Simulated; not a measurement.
LuC2: the effect of target pressure

LuC2:

```
Lu C
1.0
    -1.77805    2.33675    2.43151
     1.77805   -2.33675    2.43151
     1.77805    2.33675   -2.43151
Lu C
1 2
Cartesian
  0.0000 0.0000 0.0000
  1.7780 1.6815 0.0000
  0.0000 0.6553 2.4315
```

The cell comes from a database or a generator and needn't be the stable form of this composition.

Alike in all runs:

- Program: an electronic-structure code
- Task: relaxation of cell and atoms
- Functional: r2SCAN
- Potentials or basis: built-in PAW
- Cutoff: 500 eV (not typed: the program's choice for these potentials)
- k mesh: 9 × 9 × 9
- Occupations: fermi-dirac, width 0.05 eV
- Spin: no spin polarisation

Each run relaxes the cell or the atoms first.

```csv
target pressure,relaxed volume (Å³/atom)
0 GPa,13.32
2 GPa,?
5 GPa,12.84
10 GPa,12.44
20 GPa,11.78
30 GPa,11.25
```

Question: What does the run with target pressure 2 GPa give?

Answer: Relaxed volume 13.12 Å³/atom.

Worked out: In Murnaghan's law V^(-B') rises as a straight line in P. The other rows fit best with B' = 3.7, V0 = 13.32 Å³/atom and B0 = 128 GPa, which gives 13.12 Å³/atom at 2 GPa, against the run's 13.12.

Caveats: the plane-wave basis is chosen anew once the cell has moved, so the energies of steps on either side of that aren't comparable; the PAW data sets come from PBE, with cores solved anew for the run's functional, which leaves a small shift of forces and pressure; the volume moved by over 15 % (some runs).

Timing: 6 timed runs behind this (r2SCAN cell relaxation; inputs of 3 atoms) took 33 to 60 s of wall time each (median 41 s), on 2 threads of Arm Neoverse V2. Launch command: `dft run input.yaml --threads 2 --pin off --max-ram 5632MiB --backend cpu --events-out ev --progress --plain --runs-dir out`. The hosts were shared, and the program was a development build.
